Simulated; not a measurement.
K2SnBr6 (P2_1/c) from a database structure at its r2SCAN geometry, run in a PAW code at 2 levels of theory. Calculated for a static, non-magnetic cell.

The HSE06 input:
```yaml
crystal:
  lattice:
    - [7.4476384948, 0.0, 0.0034510588]
    - [0.0, 7.7256166349, 0.0]
    - [-7.3546128721, 0.0, 10.5465555756]
  atoms:
    - { symbol: K, position: [0.2707620798, 0.4315294612, 0.2508051435] }
    - { symbol: K, position: [0.2707620798, 0.0684705388, 0.7508051435] }
    - { symbol: K, position: [0.7292379202, 0.9315294612, 0.2491948565] }
    - { symbol: K, position: [0.7292379202, 0.5684705388, 0.7491948565] }
    - { symbol: Sn, position: [0.0, 0.0, 0.0] }
    - { symbol: Sn, position: [0.0, 0.5, 0.5] }
    - { symbol: Br, position: [0.8285765236, 0.5058223477, 0.256467034] }
    - { symbol: Br, position: [0.7750535265, 0.2174927111, 0.4676994296] }
    - { symbol: Br, position: [0.1714234764, 0.0058223477, 0.243532966] }
    - { symbol: Br, position: [0.7750535265, 0.2825072889, 0.9676994296] }
    - { symbol: Br, position: [0.2249464735, 0.7825072889, 0.5323005704] }
    - { symbol: Br, position: [0.1714234764, 0.4941776523, 0.743532966] }
    - { symbol: Br, position: [0.3245758325, 0.3073197606, 0.5383546173] }
    - { symbol: Br, position: [0.3245758325, 0.1926802394, 0.0383546173] }
    - { symbol: Br, position: [0.8285765236, 0.9941776523, 0.756467034] }
    - { symbol: Br, position: [0.6754241675, 0.6926802394, 0.4616453827] }
    - { symbol: Br, position: [0.2249464735, 0.7174927111, 0.0323005704] }
    - { symbol: Br, position: [0.6754241675, 0.8073197606, 0.9616453827] }
kpoints:
  mp_grid: { grid: [2, 2, 2] }
  band_path:
    path:
      - [0.0, 0.0, 0.0]
      - [0.0, 0.5, 0.0]
      - [0.0, 0.5, 0.5]
      - [0.0, 0.0, 0.5]
      - [-0.5, 0.0, 0.5]
      - [-0.5, 0.5, 0.5]
      - [-0.5, 0.5, 0.0]
      - [-0.5, 0.0, 0.0]
    npoints: 1
hamiltonian:
  xc: hse06
scf:
  occupations: { method: fixed }
  n_extra_bands: 8
output:
  forces: true
  stress: true
  eigenvalues: true
  write_density: true
  write_potential: true
  elf: true
  volumetric_format: npy
```

Main results, then, where recorded, the levels near the gap in eV from the Fermi energy (columns number the bands from 0), one row a point of the path (Γ, Z, D, B, A, E, C₂, Y₂):
```
Crystal: 18 atoms, lattice volume = 607.020 Å³
Symmetry: 4 space group operations
Space group: P21/c (ITA 14)
```
```
Basis set: ecut = 420 eV, 11859 PW (Γ)
k-points: 8
SCF 1 stopped early in 4 iterations: F = -51619.119895 eV  dr2 = 6.83e-5
Exchange kernel: α = 0.2500, screened, ω = 0.2079 Å⁻¹, Wigner–Seitz truncation, v(0) = 1034.6426 eV·Å³, q-mesh 2×2×2
SCF 2 stopped early in 6 iterations: F = -51654.266739 eV  dr2 = 3.81e-6
hybrid outer 1: dexx = +3.954e-2 eV, tail = 1.78e-4 eV
SCF 3 converged in 5 iterations: F = -51654.269265 eV  dr2 = 7.95e-9
hybrid outer 2: dexx = +2.061e-6 eV, tail = 8.13e-8 eV, Δε = 1.89e-3 eV, ΔF = 5.82e-3 eV/Å
SCF 4 converged in 2 iterations: F = -51654.269266 eV  dr2 = 1.41e-9
hybrid outer 3: dexx = +1.646e-9 eV, tail = 3.56e-9 eV, Δε = 4.47e-5 eV, ΔF = 8.23e-6 eV/Å
Free energy (F): -51654.269266 eV
Fermi energy:    1.086285 eV
--- Forces (eV/Å), atoms counted from 1 ---
  atom   1  K     -0.00484      0.00709      0.00052
  atom   2  K     -0.00484    -0.00709      0.00052
  atom   3  K       0.00484      0.00709    -0.00052
  atom   4  K       0.00484    -0.00709    -0.00052
  atom   5  Sn      0.00000      0.00000      0.00000
  atom   6  Sn      0.00000      0.00000      0.00000
  atom   7  Br    -0.02337      0.00176      0.13521
  atom   8  Br      0.08217      0.11178      0.01613
  atom   9  Br      0.02337      0.00176    -0.13521
  atom  10  Br      0.08217    -0.11178      0.01613
  atom  11  Br    -0.08217    -0.11178    -0.01613
  atom  12  Br      0.02337    -0.00176    -0.13521
  atom  13  Br    -0.10836      0.08366    -0.01004
  atom  14  Br    -0.10836    -0.08366    -0.01004
  atom  15  Br    -0.02337    -0.00176      0.13521
  atom  16  Br      0.10836    -0.08366      0.01004
  atom  17  Br    -0.08217      0.11178    -0.01613
  atom  18  Br      0.10836      0.08366      0.01004
--- Stress (GPa, compression-positive) ---
        0.142740       0.000000       0.000634
        0.000000       0.151118       0.000000
        0.000634       0.000000       0.119962
  P = ⅓ Tr σ = 0.1379 GPa (1.379 kbar)
```
```tsv
band_70	band_71	band_72	band_73	band_74	band_75	band_76
-0.183	-0.111	-0.074	-0.004	2.904	3.711	6.385
-0.236	-0.236	-0.089	-0.089	3.493	3.493	6.893
-0.159	-0.159	-0.029	-0.029	3.513	3.513	6.571
-0.174	-0.174	-0.099	-0.099	3.331	3.331	6.813
-0.184	-0.184	-0.172	-0.172	3.455	3.455	6.819
-0.291	-0.291	0.000	0.000	3.601	3.601	7.199
-0.208	-0.208	-0.142	-0.142	3.618	3.618	7.278
-0.221	-0.098	-0.042	-0.034	3.434	3.501	6.442
```

The HSE06 gap is indirect, 2.90 eV (E to Γ), below the direct gap of 2.91 eV at Γ. Least and direct gap differ so little that the kind isn't settled.

Q: In the first input these blocks are replaced (the band path and keys that only write files left aside):
```yaml
hamiltonian:
  xc: pbe0
```
What comes out?

A:
```
Basis set: ecut = 420 eV, 11859 PW (Γ)
k-points: 8
SCF 1 stopped early in 4 iterations: F = -51619.121985 eV  dr2 = 6.15e-5
Exchange kernel: α = 0.2500, full range, Wigner–Seitz truncation, v(0) = 9710.5258 eV·Å³, q-mesh 2×2×2
SCF 2 stopped early in 6 iterations: F = -51652.615822 eV  dr2 = 8.84e-6
hybrid outer 1: dexx = +5.711e-2 eV, tail = 2.25e-4 eV
SCF 3 converged in 5 iterations: F = -51652.619081 eV  dr2 = 9.23e-9
hybrid outer 2: dexx = +4.337e-6 eV, tail = 1.23e-7 eV, Δε = 1.45e-3 eV, ΔF = 9.38e-3 eV/Å
SCF 4 converged in 2 iterations: F = -51652.619082 eV  dr2 = 1.10e-9
hybrid outer 3: dexx = +2.463e-9 eV, tail = 2.53e-9 eV, Δε = 5.39e-5 eV, ΔF = 1.46e-5 eV/Å
Free energy (F): -51652.619082 eV
Fermi energy:    0.700360 eV
--- Forces (eV/Å), atoms counted from 1 ---
  atom   1  K     -0.00431      0.00682      0.00075
  atom   2  K     -0.00431    -0.00682      0.00075
  atom   3  K       0.00431      0.00682    -0.00075
  atom   4  K       0.00431    -0.00682    -0.00075
  atom   5  Sn      0.00000      0.00000      0.00000
  atom   6  Sn      0.00000      0.00000      0.00000
  atom   7  Br    -0.02601      0.00186      0.14604
  atom   8  Br      0.08769      0.12065      0.01750
  atom   9  Br      0.02601      0.00186    -0.14604
  atom  10  Br      0.08769    -0.12065      0.01750
  atom  11  Br    -0.08769    -0.12065    -0.01750
  atom  12  Br      0.02601    -0.00186    -0.14604
  atom  13  Br    -0.11689      0.09016    -0.01164
  atom  14  Br    -0.11689    -0.09016    -0.01164
  atom  15  Br    -0.02601    -0.00186      0.14604
  atom  16  Br      0.11689    -0.09016      0.01164
  atom  17  Br    -0.08769      0.12065    -0.01750
  atom  18  Br      0.11689      0.09016      0.01164
--- Stress (GPa, compression-positive) ---
        0.089861       0.000000      -0.000206
        0.000000       0.099687       0.000000
       -0.000206       0.000000       0.069484
  P = ⅓ Tr σ = 0.0863 GPa (0.863 kbar)
```
```tsv
band_70	band_71	band_72	band_73	band_74	band_75	band_76
-0.184	-0.113	-0.075	-0.005	3.622	4.456	7.109
-0.239	-0.239	-0.089	-0.089	4.230	4.230	7.633
-0.157	-0.157	-0.027	-0.027	4.251	4.251	7.307
-0.177	-0.177	-0.101	-0.101	4.064	4.064	7.546
-0.188	-0.188	-0.173	-0.173	4.191	4.191	7.560
-0.284	-0.284	0.000	0.000	4.340	4.340	7.943
-0.210	-0.210	-0.145	-0.145	4.359	4.359	8.022
-0.220	-0.096	-0.038	-0.032	4.171	4.240	7.178
```
The PBE0 gap is indirect, 3.62 eV (E to Γ), below the direct gap of 3.63 eV at Γ. Least and direct gap differ so little that the kind isn't settled. The mean stress, +0.1 GPa, is small, and the program warns that its thresholds are loose for a hybrid's stress.

Totals of different functionals can't be compared.

No spin-orbit coupling is included; it can move band edges with weight on the heavy atoms by tenths of an eV.

The meshes of the hybrids are coarse, so their gaps aren't converged to the digits shown.

Wall times with 18 atoms in the input: PBE relaxation, 11 s; PBE band structure, 38 s; r2SCAN relaxation, 42 s; HSE06 single point, 2.2 min; PBE0 single point, 2.3 min. They ran on one NVIDIA H100 GPU, with 4 threads of AMD EPYC 7R13 (Zen 3). Each time covers all that its run computed. The hosts were shared with other jobs. The program was a development build.
